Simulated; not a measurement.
## Structures of Ag2PdO2: which is lowest?

Plane-wave DFT with scalar-relativistic PAW potentials, cutoff 420 eV, Γ-centred meshes chosen by cell and gap, Gaussian smearing with energies taken to zero width. Every cell was relaxed (cell and atoms) in a run of its own, within the symmetry of its start. Functional: PBE.

Relaxed structures (starts from databases or built by putting these elements on another compound's sites):
A. Cmmm, 5 atoms in the computed cell, a = 3.227 Å, b = 14.014 Å, c = 3.208 Å; sites (symmetry × multiplicity) Ag m2m × 4, Pd mmm × 2, O m2m × 4; start: built
B. Immm, 5 atoms in the computed cell, a = 3.044 Å, b = 4.568 Å, c = 10.257 Å; sites (symmetry × multiplicity) Ag mm2 × 4, Pd mmm × 2, O mm2 × 4; start: database
C. P-3m1, 5 atoms in the computed cell, a = 3.089 Å, c = 8.506 Å; sites (symmetry × multiplicity) Ag 3m. × 2, Pd -3m. × 1, O 3m. × 2; start: built

Problem. Rank them by energy. Could pressure change the order?

Solution.
| structure | group | E − E(lowest) (meV/atom) | V (Å³/atom) | gap on mesh (eV) |
| --- | --- | --- | --- | --- |
| B | Immm | 0.0 | 14.26 | 0.00 |
| C | P-3m1 | 43 | 14.06 | 0.00 |
| A | Cmmm | 157 | 14.51 | 0.00 |

B is lowest, 43 meV/atom under C. The two lowest differ in volume by under 3 %, too little for a first-order estimate of what pressure does to that pair (other pairs aren't weighed here); with rigid cells even 3 % in favour of the higher one would need about 16 GPa. Other structures may lie lower than all of these, and vibrations aren't counted.

Spin polarisation was left out, and a magnetic state may lie lower.

Run times: 3 timed runs behind this (PBE cell relaxation; inputs of 5 atoms) took 36 s to 20 min of wall time each, on one thread of AMD EPYC 9R45 (Zen 5) or Intel Xeon at 2.5 GHz (Skylake/Cascade Lake). Launch command: `dft run input.yaml --threads 1 --pin off --max-ram 2560MiB --backend cpu --events-out ev --progress --plain --runs-dir out`. The hosts were shared, and the program was a development build.
